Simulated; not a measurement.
SrC2: the gap against volume

SrC2, I4/mmm, a = 4.123 Å, c = 6.806 Å. The structure is a COD entry; whether it is the stable form wasn't checked. The program: PBE, PAW, 420 eV, Γ-centred 10×10×10 mesh on 3 atoms, Gaussian smearing 0.02 eV; no spin polarisation. Shape and atoms are relaxed at each volume; x = ln(V/V0) with V0 = 19.284 Å³/atom. The gap is read at the mesh points alone.

| x | gap y (eV) |
| --- | --- |
| -0.1278 | 1.233 |
| -0.0943 | 1.363 |
| -0.0619 | 1.483 |
| -0.0305 | 1.593 |
| 0.0000 | 1.696 |
| 0.0296 | ? |
| 0.0583 | 1.881 |
| 0.0953 | 1.991 |

**Question.** Fit a straight line to the other rows, give the volume deformation potential of the gap and its pressure coefficient, and predict the missing gap. B0 = 46.5 GPa.

**Answer.** Means x = -0.02299, y = 1.6057; Σ(Δx)² = 0.03877, ΣΔxΔy = 0.1313; the slope is their ratio. y = 1.6835 + 3.3859 x. The slope is the deformation potential a = dE_g/d ln V = 3.39 eV, and dE_g/dP = −a/B0 = -72.8 meV/GPa. At x = 0.0296 the fit asked for gives 1.784 eV. The run gave 1.791 eV, so the fit is 0.007 eV too low, within the rms miss on the fitted rows (0.012 eV).

Semilocal functionals give gaps under the measured ones; changes of the gap mostly carry over better.

Wall times with 3 atoms in the input, where recorded: PBE cell relaxation, 13 s on 2 threads of Arm Neoverse V1; PBE fixed-volume relaxation (7 runs), 17 to 23 s each on one thread of Intel Xeon Platinum 8488C (Sapphire Rapids). The times give a sense of scale, and aren't a controlled comparison. The hosts were shared, and the program was a development build.
